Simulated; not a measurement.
**TiPd3: the effect of functional**

Crystal: TiPd3.

```
CELL_PARAMETERS angstrom
3.82000 0.00000 0.00000
0.00000 3.82000 0.00000
0.00000 0.00000 3.82000
ATOMIC_POSITIONS crystal
Pd 0.50000 0.50000 0.00000
Pd 0.50000 0.00000 0.50000
Pd 0.00000 0.50000 0.50000
Ti 0.00000 0.00000 0.00000
```

Alike in all runs:

| Property | Result |
| --- | --- |
| Program | unnamed code |
| Task | projected density of states |
| Potentials or basis | built-in PAW |
| k mesh | 4 × 4 × 4 |
| Occupations | fermi-dirac, width 0.05 eV |
| Spin | no spin polarisation |

**Question.** One run gave: pressure 13.3 GPa. Which functional did it use?
A. LDA
B. HSE06
C. r2SCAN
D. PBE0
E. PBEsol

**Answer.** C.

| functional | cutoff | pressure (GPa) |
| --- | --- | --- |
| LDA | 420 eV (not typed: the program's choice for these potentials) | 2.7 |
| PBEsol | 420 eV (not typed: the program's choice for these potentials) | 8.8 |
| r2SCAN | 500 eV (not typed: the program's choice for these potentials) | 13.3 |
| HSE06 | 420 eV (not typed: the program's choice for these potentials) | 11.8 |
| PBE0 | 420 eV (not typed: the program's choice for these potentials) | 11.9 |
| r2SCAN0 | 500 eV (not typed: the program's choice for these potentials) | 8.9 |

Caveats: all runs use coarse meshes; the PAW data sets come from PBE, with cores solved anew for the run's functional, which leaves a small shift of forces and pressure; the density of states is complete only up to the lowest level of the last band computed; the thresholds are loose for stress (some runs).

Time and hardware: 6 timed runs behind this (inputs of 4 atoms) took 1.5 to 38 s of wall time each (median 12 s), on 2 threads of Intel Xeon Platinum 8375C (Ice Lake). Launch command: `dft run input.yaml --threads 2 --pin off --max-ram 5632MiB --backend cpu --events-out ev --progress --plain --runs-dir out`. The hosts were shared with other jobs. The program was a development build.
